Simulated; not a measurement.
Crystal: CuO (Tenorite).

```xyz
4
Lattice="2.3418 -1.7113 0.0000 2.3418 1.7113 0.0000 -0.8500 0.0000 5.0579" Properties=species:S:1:pos:R:3 pbc="T T T"
Cu    0.7459   -0.8557    2.5289
Cu    1.1709    0.8557    0.0000
O     1.7043    0.2793    3.7934
O     2.1293   -0.2793    1.2645
```

- Program: an electronic-structure code
- Task: single point
- Functional: PBEsol
- Potentials or basis: built-in PAW
- Cutoff: 420 eV (not typed: the program's choice for these potentials)
- k mesh: 10 × 10 × 5
- Occupations: fermi-dirac, width 0.05 eV
- Spin: no spin polarisation

On this cell: pressure -2.7 GPa; largest force 0.362 eV/Å; band gap on the k mesh none (metal or under the smearing width).

The same run follows on a disturbed copy (atoms moved at random, drawn with an rms of 0.05 Å):

```xyz
4
Lattice="2.3418 -1.7113 0.0000 2.3418 1.7113 0.0000 -0.8500 0.0000 5.0579" Properties=species:S:1:pos:R:3 pbc="T T T"
Cu    0.7398   -0.8817    2.5292
Cu    1.1850    0.8812    0.0393
O     1.6884    0.2902    3.8152
O     2.1015   -0.2909    1.2727
```

Task: What does the disturbed cell give?

Result: The energy (extrapolated to zero smearing) moves by +5.4 meV/atom; pressure -2.9 GPa; largest force 0.494 eV/Å; band gap on the k mesh none (metal or under the smearing width).

Forces in eV/Å, atoms in the order of the input:
```
Cu  -0.046  0.139  0.374
Cu  -0.188  0.003 -0.328
O    0.096 -0.474 -0.098
O    0.138  0.332  0.052
```

Stress tensor (GPa, compression positive):
```
-3.30 -0.17 -0.82
-0.17 -0.53 -0.44
-0.82 -0.44 -5.02
```

Caveats: the run has no spin polarisation; semilocal functionals often make such compounds metallic where correlation or magnetic order opens a gap, which also shifts bond lengths; the PAW data sets come from PBE, with cores solved anew for the run's functional, which leaves a small shift of forces and pressure.

Of two timed runs behind this (PBEsol single point; inputs of 4 atoms), the shorter needed 8.2 s of wall time and the longer 30 s, on one thread of Intel Xeon at 2.3 GHz. Launch command: `dft run input.yaml --threads 1 --pin off --max-ram 3584MiB --backend cpu --events-out ev --progress --plain --runs-dir out`. The hosts were shared with other jobs. The program was a development build.
